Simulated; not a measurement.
**Does AlGa3As4 in P-43m form from AlAs and GaAs?**

Plane-wave DFT with scalar-relativistic PAW potentials, cutoff 420 eV, Γ-centred meshes chosen by cell and gap, Gaussian smearing with energies taken to zero width. Every cell was relaxed (cell and atoms) in a run of its own, within the symmetry of its start. Functional: LDA.

The ternary relaxed to P-43m, 8 atoms in the computed cell, a = 5.610 Å; sites (symmetry × multiplicity) Al -43m × 1, Ga -42.m × 3, As .3m × 4.

Total energies hold large constants for each element; a whole number of eV per atom of each element is taken off below, which cancels in a balanced reaction.

```tsv
compound	lowest structure computed	structures tried	V (Å³/atom)	gap on mesh (eV)	E (eV per formula unit, common shift removed)
AlGa3As4	P-43m	1	22.07	0.81	-1.3546
AlAs	F-43m	3	22.30	1.32	-0.4900
GaAs	F-43m	2	21.99	0.49	-0.2976
```

Q: Balance the reaction and work out its energy at 0 K.

A: The balance is AlAs + 3 GaAs → AlGa3As4. ΔE = 0.028 eV per formula unit, 3.5 meV/atom, and the volume changes by 0.0 %. This form of the ternary lies above these binaries, so at 0 K it is at best metastable, by at least this much: a few tens of meV per atom are within reach of entropy at synthesis temperatures (k_BT is 86 meV at 1000 K), though mixing entropy favours a disordered solid solution, not this ordered cell. Against the elements it is bound by 0.36 eV/atom, many times the size of this reaction energy: the binaries together are bound more strongly still, and stability is decided by the small difference. A lower form of a binary that wasn't tried would raise the value, and a lower form of the ternary would lower it.

Time and hardware: 6 timed runs behind this needed 0.89 to 46 s of wall time each (median 3.2 s), on 1 to 4 threads of Arm Neoverse V1 or Intel Xeon at 2.7 GHz (where recorded). Some hosts were shared with other jobs. The program was a development build.
